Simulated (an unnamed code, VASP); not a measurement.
HfO2: VASP and the unnamed code over several settings

```xyz
3
Lattice="0.0000 2.5744 2.5744 2.5744 0.0000 2.5744 2.5744 2.5744 0.0000" Properties=species:S:1:pos:R:3 pbc="T T T"
Hf    0.0000    0.0000    0.0000
O     3.8617    3.8617    3.8617
O     1.2872    1.2872    1.2872
```

Measurements of this composition are mostly on another form, of space group No. 14.

Single points on this cell with VASP 6.6.1 and the unnamed code. Each row is one pair of runs. Alike in all rows: spin: off; k mesh: 9 × 9 × 9; smearing: fermi-dirac, width 0.05 eV; VASP's potentials, cutoff: VASP PAW PBE potentials, release 64 (Hf_pv, O), 520 eV.

| level | unnamed code's potentials, cutoff | gap on the k mesh at the Fermi level (eV), VASP | gap on the k mesh at the Fermi level (eV), the unnamed code | least direct gap on the mesh (eV), VASP | least direct gap on the mesh (eV), the unnamed code | pressure (GPa), VASP | pressure (GPa), the unnamed code |
| --- | --- | --- | --- | --- | --- | --- | --- |
| PBE | unnamed-code PAW, 420 eV | 3.78 | 3.78 | 3.89 | 3.89 | -10.3 | -6.9 |
| r2SCAN | unnamed-code PAW, 500 eV | 4.26 | 4.26 | 4.36 | 4.37 | -16.3 | -12.9 |
| RPBE | unnamed-code PAW, 420 eV | 3.89 | 3.89 | 3.99 | 3.99 | -5.5 | -2.1 |
| BLYP+D4 | unnamed-code PAW, 420 eV | ? | 3.84 | ? | 3.94 | ? | -6.6 |

**Question.** Fill in what VASP gave in row 4.

**Answer.** gap on the k mesh at the Fermi level (eV): 3.83; least direct gap on the mesh (eV): 3.96; pressure (GPa): -9.3.

Caveats: spin-orbit coupling is left out, which moves the levels of the heavy elements; an odd mesh through Γ misses points on the zone boundary, where band edges often lie (VASP); so large a pressure means that the cell lies far from this level's equilibrium, or that cutoff or potentials fall short (VASP); the potentials were made for another functional, which shifts forces and pressure (VASP); the PAW data sets were made with another functional, which shifts forces and pressure a little (VASP); odd divisions of the mesh miss points on the zone boundary, where band edges often lie, so the gap on the mesh can be too wide (unnamed code); the pressure holds a Pulay correction of +0.8 GPa for the finite cutoff (unnamed code).

Wall times: RPBE single point in the unnamed code, 0.44 s on 2 threads; BLYP+D4 single point in the unnamed code, 0.57 s on 2 threads; r2SCAN single point in the unnamed code, 2.5 s on one thread. Between them, the runs used 1 to 2 threads of various AMD EPYC, Arm Neoverse and Intel Xeon processors. The hosts were shared with other jobs. The unnamed code was a development build.
